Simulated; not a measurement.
The system is KMnF3.

```
CELL_PARAMETERS angstrom
4.18930 0.00000 0.00000
0.00000 4.18930 0.00000
0.00000 0.00000 4.18930
ATOMIC_POSITIONS crystal
Mn 0.00000 0.00000 0.00000
K 0.50000 0.50000 0.50000
F 0.00000 0.00000 0.50000
F 0.00000 0.50000 0.00000
F 0.50000 0.00000 0.00000
```

Base run:

| Item | Value |
| --- | --- |
| Program | unnamed code |
| Functional | PBE |
| Potentials or basis | built-in PAW |
| Cutoff | 420 eV (not typed: the program's choice for these potentials) |
| k mesh | 6 × 6 × 6 |
| Occupations | fermi-dirac, width 0.05 eV |
| Spin | collinear spin, ferromagnetic start |
| Starting moments | [4.0, 0.0, 0.0, 0.0, 0.0] μB |

Its results: band gap on the k mesh 1.24 eV, indirect (least direct gap 2.03 eV); pressure 3.1 GPa.

The run is repeated on the same cell with these changes: spin from collinear spin, ferromagnetic start to no spin polarisation. What comes out?

Band gap on the k mesh none (metal or under the smearing width); pressure -7.5 GPa.

Caveats: a cell with one magnetic atom can't hold antiferromagnetic order, which such compounds often take (some runs); an odd number of electrons without spin polarisation forces a metal (some runs); a magnetic or distorted state may lie lower (some runs); semilocal functionals often make such compounds metallic where correlation or magnetic order opens a gap, which also shifts bond lengths (some runs).

A k mesh can miss the band edges.

Cost: of two timed runs behind this (PBE single point; inputs of 5 atoms), the shorter took 1.3 s of wall time and the longer 3.6 s, on 2 threads of AMD EPYC 7R43 (Zen 3). Launch command: `dft run input.yaml --threads 2 --pin off --max-ram 5632MiB --backend cpu --events-out ev --progress --plain --runs-dir out`. The hosts were shared, so the times are rough. The program was a development build.
